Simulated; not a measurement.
# NiI2 (R-3m): equation of state

An exercise on one series of results from a longer session: the logs are not shown, and one member is left open.

The COD entry's cell or inner coordinates are ideal or old and differ from later refinements, so a difference from it is no clean test against experiment.

Program: an electronic-structure code. Level of theory: DFT PBE+U (U_eff = 6.2 eV on Ni 3d), scalar-relativistic, plane waves, PAW. These are calculated values, not measurements.

The runs add the D3(BJ) dispersion term to the functional named.

## Starting point

The structure is trigonal, space group R-3m (No. 166). Conventional cell: a = 3.948 Å, b = 3.948 Å, c = 19.725 Å, α = 90.00°, β = 90.00°, γ = 120.00°. Ni (site symmetry -3m) has 6 I at 2.76 Å as nearest neighbours. Around I (site symmetry 3m) lie 3 Ni at 2.76 Å.

As a file:

```cif
data_structure
_symmetry_space_group_name_H-M 'P 1'
_symmetry_Int_Tables_number 1
_cell_length_a 13.3462
_cell_length_b 13.3462
_cell_length_c 13.3462
_cell_angle_alpha 17.011
_cell_angle_beta 17.011
_cell_angle_gamma 17.011
_cell_volume 177.51
loop_
_atom_site_label
_atom_site_type_symbol
_atom_site_fract_x
_atom_site_fract_y
_atom_site_fract_z
_atom_site_occupancy
Ni1 Ni 0.00000 0.00000 0.00000 1
I1 I 0.12703 0.12703 0.12703 1
I2 I 0.37297 0.37297 0.37297 1
Ni2 Ni 0.50000 0.50000 0.50000 1
I3 I 0.62703 0.62703 0.62703 1
I4 I 0.87297 0.87297 0.87297 1
```

An earlier run at PBE+U (U_eff = 6.2 eV on Ni 3d) left this cell at 29.585 Å³/atom and -0.01 GPa (8×8×8 mesh). The large moments point both ways and cancel.

Volume factors to run: 0.980, 1.020, 0.960, 1.040.

Set-up of the first run:

input.yaml

```yaml
crystal:
  lattice:
    - [1.9607643096, -1.1320478022, 13.061869568]
    - [0.0, 2.2640956038, 13.061869568]
    - [-1.9607643096, -1.1320478022, 13.061869568]
  atoms:
    - { symbol: Ni, position: [0.0, 0.0, 0.0], spin: 1.68 }
    - { symbol: I, position: [0.1270281653, 0.1270281653, 0.1270281653] }
    - { symbol: I, position: [0.3729718809, 0.3729718809, 0.3729718809] }
    - { symbol: Ni, position: [0.5, 0.5, 0.5], spin: -1.68 }
    - { symbol: I, position: [0.6270281191, 0.6270281191, 0.6270281191] }
    - { symbol: I, position: [0.8729718347, 0.8729718347, 0.8729718347] }
basis:
  ecutwfc: 420
  ecutrho_ratio: 4
kpoints:
  mp_grid: { grid: [8, 8, 8] }
hamiltonian:
  xc: pbe
  hubbard:
    sites:
      - { species: Ni, l: d, u_eff: 6.2, starting_ns: start.occupation_matrices }
    ns_hold: { iters: 6 }
  dispersion: d3bj
scf:
  occupations: { method: gaussian, width: 0.05 }
  lower_state_search: "off"
output:
  forces: true
  stress: true
  eigenvalues: true
  populations: true
magnetization:
  spin_polarized: true
relax:
  f_tol: 0.01
  max_steps: 40
  cell: { stress_tol: 0.1, fix: [volume] }
```

The open shells start from the occupation matrices of the run at the neighbouring geometry (file start.occupation_matrices).

The run is started by

```console
$ dft run input.yaml --threads 4 --pin off --max-ram 10240MiB --backend cpu --events-out ev --progress --plain --runs-dir out
```

Among the steps run: Volume × 0.980; At 1.020 of the relaxed volume; Volume × 0.960; Volume × 1.040.

One of the session's tables, all rows but one given; the rest of the session is left out.

It belongs to the step «Energy and pressure against volume». 

| volume (Å³/atom) | energy (meV/atom) | pressure (GPa) | gap (eV) | moment of atom 1 (μB) |
| --- | --- | --- | --- | --- |
| 28.401 | 3.20 | 0.94 | 1.39 | 1.51 |
| 28.993 | ? | ? | ? | ? |
| 29.585 | 0.00 | -0.01 | 1.44 | 1.53 |
| 30.177 | 0.73 | -0.41 | 1.47 | 1.53 |
| 30.768 | 2.57 | -0.65 | 1.49 | 1.54 |

Q: Estimate the row for volume (Å³/atom) = 28.993 from the others.

Worked estimate for «energy (meV/atom)». A straight line through the neighbours (28.401, 3.20) and (29.585, 0.00) gives 3.20 + (0.00 − 3.20) × (28.993 − 28.401) / (29.585 − 28.401) = 1.60; a parabola fitted to 3 rows on both sides gives 0.82.

**Answer.** energy (meV/atom): 0.75; pressure (GPa): 0.48; gap (eV): 1.41; moment of atom 1 (μB): 1.52. In «energy (meV/atom)» the line misses by +0.85 and the parabola by +0.07.

Limits of these values: Warnings in the runs' records: anti translation declined, symmetry narrowed by occupation matrices.

Time and hardware: 5 of the runs behind this (inputs of 6 atoms) needed 1.8 to 2.8 min of wall time each (median 2.3 min), on 4 threads of AMD EPYC 7B13 (Zen 3). The hosts were shared, so the times are rough. The program was a development build.
